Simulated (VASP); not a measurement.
Wanted: the native input for a VASP 6.6.1 run.

| Quantity | Value |
| --- | --- |
| Task | relaxation of cell and atoms |
| Functional | PBE |
| Potentials or basis | VASP PAW PBE potentials, release 64 (Pt, In_d) |
| Cutoff | 600 eV |
| k mesh | 9 × 9 × 9 |
| Occupations | fermi-dirac, width 0.1 eV |
| Spin | no spin polarisation |
| Dipole correction | no |
| Further INCAR settings | ALGO = Normal; EDIFF = 1e-07; IBRION = 2; EDIFFG = -0.03; NSW = 60; ISIF = 3 |

The structure of In2Pt lies in POSCAR:

```
In2Pt
1.0
    0.0000000000      3.2131920000      3.2131920000
    3.2131920000      0.0000000000      3.2131920000
    3.2131920000      3.2131920000      0.0000000000
Pt In
1 2
Direct
    0.0000000000      0.0000000000      0.0000000000
    0.2500000000      0.2500000000      0.2500000000
    0.7500000000      0.7500000000      0.7500000000
```

These files were run (other wordings do the same):

INCAR

```
SYSTEM = In2Pt
PREC = Accurate
ENCUT = 600
EDIFF = 1E-7
ISMEAR = -1
SIGMA = 0.1
LREAL = .FALSE.
LASPH = .TRUE.
NELM = 100
ALGO = Normal
ISIF = 3
LWAVE = .FALSE.
LCHARG = .FALSE.
GGA = PE
IBRION = 2
NSW = 60
EDIFFG = -0.03
```

KPOINTS

```
regular mesh
0
G
  9 9 9
  0 0 0
```

Potentials or basis: VASP PAW PBE potentials, release 64 (Pt, In_d).

Command:

```sh
$ cat potpaw_PBE.64/Pt/POTCAR potpaw_PBE.64/In_d/POTCAR > POTCAR
$ mpirun -np 1 vasp_std > vasp.out
```

Results of the run:

```json
{
 "Relaxed volume": "22.64 Å³/atom",
 "Relaxed cell": "a = 4.580 Å, b = 4.580 Å, c = 4.580 Å, α = 60.00°, β = 60.00°, γ = 60.00°",
 "Space group after relaxing (to 0.05 Å)": "Fm-3m (No. 225)",
 "Energy gained by relaxing": "3.7 meV/atom",
 "Ionic steps": "3",
 "Pressure after relaxing": "0.0 GPa",
 "Band gap on the k mesh": "none (metal or under the smearing width)"
}
```

It took 61 s on 1 thread of Intel(R) Xeon(R) 6975P-C (Granite Rapids) (shared host), peak memory 0.25 GiB.
